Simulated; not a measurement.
**SnP: energy and pressure over a range of volumes**

Aim: scale the cell of SnP up and down at fixed shape and fractional positions, and get the equilibrium volume and bulk modulus with LAPW, PAW and all-electron datasets made for the crystal.

Method: DFT PBE, scalar-relativistic.

### 1 The structure to begin with

Symmetry: I4mm, No. 107, tetragonal system. Conventional cell: a = 3.831 Å, b = 3.831 Å, c = 5.963 Å, α = 90.00°, β = 90.00°, γ = 90.00°. Around Sn (site symmetry 4mm) lie 5 P at 2.55 to 2.74 Å. Around P (site symmetry 4mm) lie 5 Sn at 2.55 to 2.74 Å.

Structure file:

```
Sn P
1.0
    -1.91550    1.91550    2.98150
     1.91550   -1.91550    2.98150
     1.91550    1.91550   -2.98150
Sn P
1 1
Cartesian
  0.0000 0.0000 0.0000
  0.0000 0.0000 2.5522
```

The structure is an experimental refinement, used without relaxation.

Atoms are numbered in the order of the input: Sn1, P2.

### 2 Volume × 0.9405, LAPW

Contents of input.yaml:

```yaml
crystal:
  lattice:
    - [-1.8767298268, 1.8767298268, 2.9211537346]
    - [1.8767298268, -1.8767298268, 2.9211537346]
    - [1.8767298268, 1.8767298268, -2.9211537346]
  atoms:
    - { symbol: Sn, position: [0.0, 0.0, 0.0] }
    - { symbol: P, position: [0.428, 0.428, 0.0] }
kpoints:
  mp_grid: { grid: [11, 11, 13] }
scf:
  occupations: { method: fermi_dirac, width: 0.05 }
hamiltonian:
  xc: pbe
  pseudopotentials: { kind: all_electron, lapw: { basis_error: 0.0005 } }
output:
  forces: true
  stress: true
  eigenvalues: true
```

Log, shortened:

```text
Warning: crystal.symmetry: narrowed to the stabiliser of the k-point mesh — unitary ops 8 → 2; excluded 6 operations that carry a point of the 11×11×13 mesh (shift [0, 0, 0]) off the mesh (the run samples exactly the mesh kpoints.mp_grid names, as under crystal.symmetry.detect: false, and [...]
LAPW: plane waves up to 8.507 Å⁻¹, error target 5.0e-4 eV per atom; small_component_spin mean_spin; P in spheres of 1.099 Å, 13 of its electrons in bands, Dirac shells []; Sn in spheres of 1.402 Å, 22 of its electrons in bands, Dirac shells []
[...]
Pseudopotentials: kind: all_electron
Pseudopotential: Sn, LAPW, valence charge 22, Koelling and Harmon's equation, gaussian nucleus
Pseudopotential: P, LAPW, valence charge 13, Koelling and Harmon's equation, gaussian nucleus
Functional definition: PBE
[...]
Crystal: 2 atoms, lattice volume = 41.155 Å³
Basis set: ecut = 275.7007838971977 eV, 435 PW (Γ), exchange–correlation at level 2
Bands: 22, of which v1, the nominal top of the filled ones, is band 18 counted from 1 (17 counted from 0)
Symmetry: 2 space group operations
k-points: 432 of 1573 (time reversal used)
[...]
SCF iter   1: F=—  HF=-177398.542113 eV  |F-HF|=—  |Δ(HF+E_count)|=         —  Δρ=3.12e-2  dr2=6.71e-1  ethr=1.91e-3  ⟨swp⟩=2.0  Hψ=63131  notcnv=0
[...]
the basis was enlarged: its passes take 362.6 KiB over the memory plan, 1 of 1 planned eigensolver slots
[...]
SCF iter   9: F=-177398.337554 eV  HF=-177398.337554 eV  |F-HF|=4.36e-8  |Δ(HF+E_count)|=   5.44e-8  Δρ=7.71e-6  dr2=2.68e-8  ethr=1.23e-9  ⟨swp⟩=2.0  Hψ=25765  notcnv=0
[...]
SCF converged after 9 iterations
Free energy (F): -177398.337554 eV
[...]
E sigma→0 (E₀):  -177398.335468 eV
Entropy (-TS):   -0.004171 eV (-2.086 meV/atom)
Fermi energy:    13.522506 eV
[...]
--- Forces (eV/Å), atoms counted from 1 ---
  atom   1  Sn    -0.00024172    -0.00024172    -0.61978320
  atom   2  P      0.00024154     0.00024154     0.61977793
[...]
--- Stress (GPa, compression-positive) ---
        8.011824       0.061557      -0.008518
        0.061557       8.011824      -0.008518
       -0.008518      -0.008518      11.291978
  P = ⅓ Tr σ = 9.1052 GPa (91.052 kbar)
--- Band table (eV; the first three rows and the last of 432) ---
  k-point 0: bands = ["-155.1025", "-116.1339", "-105.5899", "-105.5896", "-105.5706", "-71.9278", "-71.9277", "-71.9208", "-8.2319", "-8.2142", "-8.2022", "-8.1879", "-8.1878", "-0.3166", "11.8599", "11.8602", "12.0814", "12.2214", "17.7699", "18.1149", "18.1151", "18.6155"]
[...]
```

Wall time 5 min (1 thread, shared host).

Result: pressure 9.11 GPa; no gap; largest force 0.620 eV/Å.

### 3 Volume × 0.9405, PAW

Changes to input.yaml since step 2:

```diff
@@ -14,3 +14,3 @@
   xc: pbe
-  pseudopotentials: { kind: all_electron, lapw: { basis_error: 0.0005 } }
+  pseudopotentials: { kind: paw }
 output:
@@ -19 +19,2 @@
   eigenvalues: true
+  efg: { contact_densities: true }
```

Log, shortened:

```text
Warning: crystal.symmetry: narrowed to the stabiliser of the k-point mesh — unitary ops 8 → 2; excluded 6 operations that carry a point of the 11×11×13 mesh (shift [0, 0, 0]) off the mesh (the run samples exactly the mesh kpoints.mp_grid names, as under crystal.symmetry.detect: false, and [...]
Sn: output.efg is read without spin–orbit coupling, which moves field gradients at and beside such atoms by some per cent and up to a factor of two; PAW files take it under magnetization.noncollinear and magnetization.spin_orbit
[...]
Pseudopotentials: kind: paw
Pseudopotential: Sn, paw, valence charge 14, recommended cutoff 420 eV (normal)
Pseudopotential: P, paw, valence charge 5, recommended cutoff 420 eV (normal)
[... 1 set-up line as earlier in the session ...]
[...]
Crystal: 2 atoms, lattice volume = 41.155 Å³
Basis set: ecut = 420 eV, 813 PW (Γ), exchange–correlation on 54×54×54 points (8 copies of the dense FFT grid, shifted against one another)
[...]
Free energy (F): -6779.816391 eV
[...]
E sigma→0 (E₀):  -6779.814305 eV
Entropy (-TS):   -0.004173 eV (-2.086 meV/atom)
Fermi energy:    11.101491 eV
[...]
--- Forces (eV/Å), atoms counted from 1 ---
  atom   1  Sn    -0.00024625    -0.00024625    -0.62187285
  atom   2  P      0.00024541     0.00024541     0.62186464
[...]
--- Stress (GPa, compression-positive) ---
        8.022957       0.061148      -0.008457
        0.061148       8.022957      -0.008457
       -0.008457      -0.008457      11.318245
  P = ⅓ Tr σ = 9.1214 GPa (91.214 kbar)
--- PAW observables at the nuclei: V_zz in 10²¹ V/m², potentials from the cell's mean, atoms counted from 1 ---
  atom   1  Sn V_zz =    -6.032881   η = 0.0106   by run symmetry: allowed
            electrostatic potential = -8174.238330 V   contact ρ = 1236388.421876 e/Å³
  atom   2  P  V_zz =    -2.118239   η = 0.0216   by run symmetry: allowed
            electrostatic potential = -1498.673107 V   contact ρ = 16024.280464 e/Å³
--- Band table (eV; the first three rows and the last of 432) ---
  k-point 0: bands = ["-10.6440", "-10.6272", "-10.6151", "-10.6001", "-10.6000", "-2.7376", "9.4392", "9.4396", "9.6634", "9.8001", "15.3483", "15.6925", "15.6927", "16.1940"]
[...]
```

It took 45 s on 1 thread, shared host.

In short: pressure 9.12 GPa; no gap; largest force 0.622 eV/Å; Vzz Sn1 -6.0, P2 -2.1 (10²¹ V/m²).

### 4 Volume × 0.9405, crystal datasets

Changes to input.yaml since step 3:

```diff
@@ -14,3 +14,3 @@
   xc: pbe
-  pseudopotentials: { kind: paw }
+  pseudopotentials: { kind: all_electron, datasets: crystal }
 output:
```

Log, shortened:

```text
Warning: crystal.symmetry: narrowed to the stabiliser of the k-point mesh — unitary ops 8 → 2; excluded 6 operations that carry a point of the 11×11×13 mesh (shift [0, 0, 0]) off the mesh (the run samples exactly the mesh kpoints.mp_grid names, as under crystal.symmetry.detect: false, and [...]
Sn: output.efg is read without spin–orbit coupling, which moves field gradients at and beside such atoms by some per cent and up to a factor of two; PAW files take it under magnetization.noncollinear and magnetization.spin_orbit
[...]
[... 1 set-up line as earlier in the session ...]
Pseudopotential: Sn, paw, valence charge 14, recommended cutoff 260 eV (normal), Koelling and Harmon's equation, gaussian nucleus
Pseudopotential: P, paw, valence charge 5, recommended cutoff 260 eV (normal), Koelling and Harmon's equation, gaussian nucleus
[... 1 set-up line as earlier in the session ...]
[...]
Crystal: 2 atoms, lattice volume = 41.155 Å³
[...]
Fermi energy:    13.522468 eV
[...]
  The terms above E_closure are by the made datasets' own strengths, without shells solved beside the bands.
--- Forces (eV/Å), atoms counted from 1 ---
  atom   1  Sn    -0.00024179    -0.00024179    -0.61989219
  atom   2  P      0.00024181     0.00024181     0.61986254
[...]
--- Stress (GPa, compression-positive) ---
        8.010212       0.061510      -0.008511
        0.061510       8.010212      -0.008511
       -0.008511      -0.008511      11.290821
  P = ⅓ Tr σ = 9.1037 GPa (91.037 kbar)
--- PAW observables at the nuclei: V_zz in 10²¹ V/m², potentials from the cell's mean, atoms counted from 1 ---
  atom   1  Sn V_zz =    -5.993507   η = 0.0109   by run symmetry: allowed
            electrostatic potential = -8174.116442 V   contact ρ = 1236300.466500 e/Å³
  atom   2  P  V_zz =    -2.109883   η = 0.0220   by run symmetry: allowed
            electrostatic potential = -1498.517115 V   contact ρ = 16037.234186 e/Å³
--- Band table (eV; the first three rows and the last of 432) ---
  k-point 0: bands = ["-8.2327", "-8.2149", "-8.2029", "-8.1886", "-8.1885", "-0.3166", "11.8599", "11.8603", "12.0814", "12.2214", "17.7699", "18.1149"]
[...]
```

It took 2 min on 1 thread, shared host.

This run gives: pressure 9.10 GPa; no gap; largest force 0.620 eV/Å; Vzz Sn1 -6.0, P2 -2.1 (10²¹ V/m²).

### 5 Volume × 0.97, LAPW

Contents of input.yaml:

```yaml
crystal:
  lattice:
    - [-1.8961501922, 1.8961501922, 2.9513817792]
    - [1.8961501922, -1.8961501922, 2.9513817792]
    - [1.8961501922, 1.8961501922, -2.9513817792]
  atoms:
    - { symbol: Sn, position: [0.0, 0.0, 0.0] }
    - { symbol: P, position: [0.428, 0.428, 0.0] }
kpoints:
  mp_grid: { grid: [11, 11, 13] }
scf:
  occupations: { method: fermi_dirac, width: 0.05 }
hamiltonian:
  xc: pbe
  pseudopotentials: { kind: all_electron, lapw: { basis_error: 0.0005 } }
output:
  forces: true
  stress: true
  eigenvalues: true
```

Log, shortened:

```text
Warning: crystal.symmetry: narrowed to the stabiliser of the k-point mesh — unitary ops 8 → 2; excluded 6 operations that carry a point of the 11×11×13 mesh (shift [0, 0, 0]) off the mesh (the run samples exactly the mesh kpoints.mp_grid names, as under crystal.symmetry.detect: false, and [...]
LAPW: plane waves up to 8.391 Å⁻¹, error target 5.0e-4 eV per atom; small_component_spin mean_spin; P in spheres of 1.109 Å, 13 of its electrons in bands, Dirac shells []; Sn in spheres of 1.417 Å, 22 of its electrons in bands, Dirac shells []
[...]
[... 4 set-up lines as earlier in the session ...]
[...]
Crystal: 2 atoms, lattice volume = 42.445 Å³
Basis set: ecut = 268.2364670640558 eV, 435 PW (Γ), exchange–correlation at level 2
Bands: 22, of which v1, the nominal top of the filled ones, is band 18 counted from 1 (17 counted from 0)
[... 1 set-up line as earlier in the session ...]
k-points: 432 of 1573 (time reversal used)
[...]
SCF iter   1: F=—  HF=-177398.598015 eV  |F-HF|=—  |Δ(HF+E_count)|=         —  Δρ=3.02e-2  dr2=6.64e-1  ethr=1.89e-3  ⟨swp⟩=2.0  Hψ=62996  notcnv=0
[...]
the basis was enlarged: its passes take 350.1 KiB over the memory plan, 1 of 1 planned eigensolver slots
[...]
SCF iter   9: F=-177398.397913 eV  HF=-177398.397913 eV  |F-HF|=5.63e-8  |Δ(HF+E_count)|=   7.28e-8  Δρ=8.98e-6  dr2=3.94e-8  ethr=1.39e-9  ⟨swp⟩=2.0  Hψ=25767  notcnv=0
[...]
SCF converged after 9 iterations
Free energy (F): -177398.397913 eV
[...]
E sigma→0 (E₀):  -177398.395821 eV
Entropy (-TS):   -0.004184 eV (-2.092 meV/atom)
Fermi energy:    12.943669 eV
[...]
--- Forces (eV/Å), atoms counted from 1 ---
  atom   1  Sn     0.00005338     0.00005338    -0.50015871
  atom   2  P     -0.00005351    -0.00005351     0.50015220
[...]
--- Stress (GPa, compression-positive) ---
        4.842072       0.064384      -0.007256
        0.064384       4.842072      -0.007256
       -0.007256      -0.007256       8.206751
  P = ⅓ Tr σ = 5.9636 GPa (59.636 kbar)
--- Band table (eV; the first three rows and the last of 432) ---
[... band rows left out ...]
[...]
```

It took 4.9 min on 1 thread, shared host.

This run gives: pressure 5.96 GPa; no gap; largest force 0.500 eV/Å.

### 6 Volume × 0.97, PAW

Changes to input.yaml since step 5:

```diff
@@ -14,3 +14,3 @@
   xc: pbe
-  pseudopotentials: { kind: all_electron, lapw: { basis_error: 0.0005 } }
+  pseudopotentials: { kind: paw }
 output:
@@ -19 +19,2 @@
   eigenvalues: true
+  efg: { contact_densities: true }
```

Log, shortened:

```text
Warning: crystal.symmetry: narrowed to the stabiliser of the k-point mesh — unitary ops 8 → 2; excluded 6 operations that carry a point of the 11×11×13 mesh (shift [0, 0, 0]) off the mesh (the run samples exactly the mesh kpoints.mp_grid names, as under crystal.symmetry.detect: false, and [...]
Sn: output.efg is read without spin–orbit coupling, which moves field gradients at and beside such atoms by some per cent and up to a factor of two; PAW files take it under magnetization.noncollinear and magnetization.spin_orbit
[...]
[... 4 set-up lines as earlier in the session ...]
[...]
Crystal: 2 atoms, lattice volume = 42.445 Å³
Basis set: ecut = 420 eV, 821 PW (Γ), exchange–correlation on 54×54×54 points (8 copies of the dense FFT grid, shifted against one another)
[...]
Free energy (F): -6779.876870 eV
[...]
E sigma→0 (E₀):  -6779.874778 eV
Entropy (-TS):   -0.004185 eV (-2.093 meV/atom)
Fermi energy:    10.596386 eV
[...]
--- Forces (eV/Å), atoms counted from 1 ---
  atom   1  Sn     0.00004469     0.00004469    -0.50202333
  atom   2  P     -0.00004515    -0.00004515     0.50201281
[...]
--- Stress (GPa, compression-positive) ---
        4.848802       0.064064      -0.007267
        0.064064       4.848802      -0.007267
       -0.007267      -0.007267       8.228153
  P = ⅓ Tr σ = 5.9753 GPa (59.753 kbar)
--- PAW observables at the nuclei: V_zz in 10²¹ V/m², potentials from the cell's mean, atoms counted from 1 ---
  atom   1  Sn V_zz =    -5.992876   η = 0.0219   by run symmetry: allowed
            electrostatic potential = -8173.673539 V   contact ρ = 1236391.255837 e/Å³
  atom   2  P  V_zz =    -2.185854   η = 0.0435   by run symmetry: allowed
            electrostatic potential = -1498.099015 V   contact ρ = 16024.648564 e/Å³
--- Band table (eV; the first three rows and the last of 432) ---
  k-point 0: bands = ["-11.0906", "-11.0777", "-11.0660", "-11.0523", "-11.0520", "-2.9520", "8.9433", "9.0085", "9.0096", "9.3527", "14.7895", "15.1809", "15.1815", "15.7603"]
[...]
```

Wall time 46 s (1 thread, shared host).

In short: pressure 5.98 GPa; no gap; largest force 0.502 eV/Å; Vzz Sn1 -6.0, P2 -2.2 (10²¹ V/m²).

### 7 Volume × 1.03, LAPW

Contents of input.yaml:

```yaml
crystal:
  lattice:
    - [-1.93446658, 1.93446658, 3.0110217219]
    - [1.93446658, -1.93446658, 3.0110217219]
    - [1.93446658, 1.93446658, -3.0110217219]
  atoms:
    - { symbol: Sn, position: [0.0, 0.0, 0.0] }
    - { symbol: P, position: [0.428, 0.428, 0.0] }
kpoints:
  mp_grid: { grid: [11, 11, 13] }
scf:
  occupations: { method: fermi_dirac, width: 0.05 }
hamiltonian:
  xc: pbe
  pseudopotentials: { kind: all_electron, lapw: { basis_error: 0.0005 } }
output:
  forces: true
  stress: true
  eigenvalues: true
```

Log, shortened:

```text
Warning: crystal.symmetry: narrowed to the stabiliser of the k-point mesh — unitary ops 8 → 2; excluded 6 operations that carry a point of the 11×11×13 mesh (shift [0, 0, 0]) off the mesh (the run samples exactly the mesh kpoints.mp_grid names, as under crystal.symmetry.detect: false, and [...]
LAPW: plane waves up to 8.170 Å⁻¹, error target 5.0e-4 eV per atom; small_component_spin mean_spin; P in spheres of 1.129 Å, 13 of its electrons in bands, Dirac shells []; Sn in spheres of 1.449 Å, 22 of its electrons in bands, Dirac shells []
[...]
[... 4 set-up lines as earlier in the session ...]
[...]
Crystal: 2 atoms, lattice volume = 45.071 Å³
Basis set: ecut = 254.28296039250063 eV, 411 PW (Γ), exchange–correlation at level 2
Bands: 22, of which v1, the nominal top of the filled ones, is band 18 counted from 1 (17 counted from 0)
[... 1 set-up line as earlier in the session ...]
k-points: 432 of 1573 (time reversal used)
[...]
SCF iter   1: F=—  HF=-177398.646353 eV  |F-HF|=—  |Δ(HF+E_count)|=         —  Δρ=2.84e-2  dr2=6.58e-1  ethr=1.88e-3  ⟨swp⟩=2.0  Hψ=62747  notcnv=0
[...]
the basis was enlarged: its passes take 197.7 KiB over the memory plan, 1 of 1 planned eigensolver slots
[...]
SCF iter  10: F=-177398.452213 eV  HF=-177398.452213 eV  |F-HF|=3.41e-9  |Δ(HF+E_count)|=   2.57e-8  Δρ=3.64e-6  dr2=4.70e-9  ethr=1.89e-10  ⟨swp⟩=2.0  Hψ=25781  notcnv=0
[...]
SCF converged after 10 iterations
Free energy (F): -177398.452213 eV
[...]
E sigma→0 (E₀):  -177398.449995 eV
Entropy (-TS):   -0.004437 eV (-2.218 meV/atom)
Fermi energy:    11.862810 eV
[...]
--- Forces (eV/Å), atoms counted from 1 ---
  atom   1  Sn     0.00155379     0.00155379    -0.28829312
  atom   2  P     -0.00155385    -0.00155385     0.28829194
[...]
--- Stress (GPa, compression-positive) ---
       -0.206105       0.061622      -0.002400
        0.061622      -0.206105      -0.002400
       -0.002400      -0.002400       3.250734
  P = ⅓ Tr σ = 0.9462 GPa (9.462 kbar)
--- Band table (eV; the first three rows and the last of 432) ---
[... band rows left out ...]
[...]
```

Run time: 5.1 min. Hardware: 1 thread, shared host.

Result: pressure 0.95 GPa; no gap; largest force 0.288 eV/Å.

### 8 Volume × 1.03, PAW

Changes to input.yaml since step 7:

```diff
@@ -14,3 +14,3 @@
   xc: pbe
-  pseudopotentials: { kind: all_electron, lapw: { basis_error: 0.0005 } }
+  pseudopotentials: { kind: paw }
 output:
@@ -19 +19,2 @@
   eigenvalues: true
+  efg: { contact_densities: true }
```

Log, shortened:

```text
Warning: crystal.symmetry: narrowed to the stabiliser of the k-point mesh — unitary ops 8 → 2; excluded 6 operations that carry a point of the 11×11×13 mesh (shift [0, 0, 0]) off the mesh (the run samples exactly the mesh kpoints.mp_grid names, as under crystal.symmetry.detect: false, and [...]
Sn: output.efg is read without spin–orbit coupling, which moves field gradients at and beside such atoms by some per cent and up to a factor of two; PAW files take it under magnetization.noncollinear and magnetization.spin_orbit
[...]
[... 4 set-up lines as earlier in the session ...]
[...]
Crystal: 2 atoms, lattice volume = 45.071 Å³
Basis set: ecut = 420 eV, 903 PW (Γ), exchange–correlation on 60×60×60 points (8 copies of the dense FFT grid, shifted against one another)
[...]
Free energy (F): -6779.931343 eV
[...]
E sigma→0 (E₀):  -6779.929126 eV
Entropy (-TS):   -0.004435 eV (-2.218 meV/atom)
Fermi energy:    9.652571 eV
[...]
--- Forces (eV/Å), atoms counted from 1 ---
  atom   1  Sn     0.00154385     0.00154385    -0.28978083
  atom   2  P     -0.00154428    -0.00154428     0.28975300
[...]
--- Stress (GPa, compression-positive) ---
       -0.205717       0.061369      -0.002411
        0.061369      -0.205717      -0.002411
       -0.002411      -0.002411       3.263410
  P = ⅓ Tr σ = 0.9507 GPa (9.507 kbar)
--- PAW observables at the nuclei: V_zz in 10²¹ V/m², potentials from the cell's mean, atoms counted from 1 ---
  atom   1  Sn V_zz =    -5.955507   η = 0.0337   by run symmetry: allowed
            electrostatic potential = -8172.618911 V   contact ρ = 1236397.056261 e/Å³
  atom   2  P  V_zz =    -2.345062   η = 0.0567   by run symmetry: allowed
            electrostatic potential = -1497.033887 V   contact ρ = 16025.360957 e/Å³
--- Band table (eV; the first three rows and the last of 432) ---
  k-point 0: bands = ["-11.9318", "-11.9259", "-11.9149", "-11.9030", "-11.9025", "-3.3532", "7.6027", "8.2080", "8.2098", "8.5273", "13.7410", "14.2124", "14.2133", "14.9496"]
[...]
```

Wall time 47 s (1 thread, shared host).

Result: pressure 0.95 GPa; no gap; largest force 0.290 eV/Å; Vzz Sn1 -6.0, P2 -2.3 (10²¹ V/m²).

### 9 Volume × 1.06, LAPW

Contents of input.yaml:

```yaml
crystal:
  lattice:
    - [-1.9530683614, 1.9530683614, 3.03997563]
    - [1.9530683614, -1.9530683614, 3.03997563]
    - [1.9530683614, 1.9530683614, -3.03997563]
  atoms:
    - { symbol: Sn, position: [0.0, 0.0, 0.0] }
    - { symbol: P, position: [0.428, 0.428, 0.0] }
kpoints:
  mp_grid: { grid: [11, 11, 13] }
scf:
  occupations: { method: fermi_dirac, width: 0.05 }
hamiltonian:
  xc: pbe
  pseudopotentials: { kind: all_electron, lapw: { basis_error: 0.0005 } }
output:
  forces: true
  stress: true
  eigenvalues: true
```

Log, shortened:

```text
Warning: crystal.symmetry: narrowed to the stabiliser of the k-point mesh — unitary ops 8 → 2; excluded 6 operations that carry a point of the 11×11×13 mesh (shift [0, 0, 0]) off the mesh (the run samples exactly the mesh kpoints.mp_grid names, as under crystal.symmetry.detect: false, and [...]
LAPW: plane waves up to 8.066 Å⁻¹, error target 5.0e-4 eV per atom; small_component_spin mean_spin; P in spheres of 1.139 Å, 13 of its electrons in bands, Dirac shells []; Sn in spheres of 1.464 Å, 22 of its electrons in bands, Dirac shells []
[...]
[... 4 set-up lines as earlier in the session ...]
[...]
Crystal: 2 atoms, lattice volume = 46.384 Å³
Basis set: ecut = 247.86964777026506 eV, 395 PW (Γ), exchange–correlation at level 2
Bands: 22, of which v1, the nominal top of the filled ones, is band 18 counted from 1 (17 counted from 0)
[... 1 set-up line as earlier in the session ...]
k-points: 432 of 1573 (time reversal used)
[...]
SCF iter   1: F=—  HF=-177398.644397 eV  |F-HF|=—  |Δ(HF+E_count)|=         —  Δρ=2.77e-2  dr2=6.59e-1  ethr=1.88e-3  ⟨swp⟩=2.0  Hψ=62645  notcnv=0
[...]
the basis was enlarged: its passes take 195.3 KiB over the memory plan, 1 of 1 planned eigensolver slots
[...]
SCF iter  10: F=-177398.451747 eV  HF=-177398.451747 eV  |F-HF|=4.42e-9  |Δ(HF+E_count)|=   2.73e-8  Δρ=3.78e-6  dr2=5.36e-9  ethr=2.23e-10  ⟨swp⟩=2.0  Hψ=25777  notcnv=0
[...]
SCF converged after 10 iterations
Free energy (F): -177398.451747 eV
[...]
E sigma→0 (E₀):  -177398.449410 eV
Entropy (-TS):   -0.004672 eV (-2.336 meV/atom)
Fermi energy:    11.364070 eV
[...]
--- Forces (eV/Å), atoms counted from 1 ---
  atom   1  Sn     0.00181028     0.00181028    -0.19566935
  atom   2  P     -0.00181036    -0.00181036     0.19566763
[...]
--- Stress (GPa, compression-positive) ---
       -2.163585       0.060635      -0.002203
        0.060635      -2.163585      -0.002203
       -0.002203      -0.002203       1.322655
  P = ⅓ Tr σ = -1.0015 GPa (-10.015 kbar)
--- Band table (eV; the first three rows and the last of 432) ---
[... band rows left out ...]
[...]
```

Wall time 5.1 min (1 thread, shared host).

This run gives: pressure -1.00 GPa; no gap; largest force 0.196 eV/Å.

(Continued in part 2 of 2.)
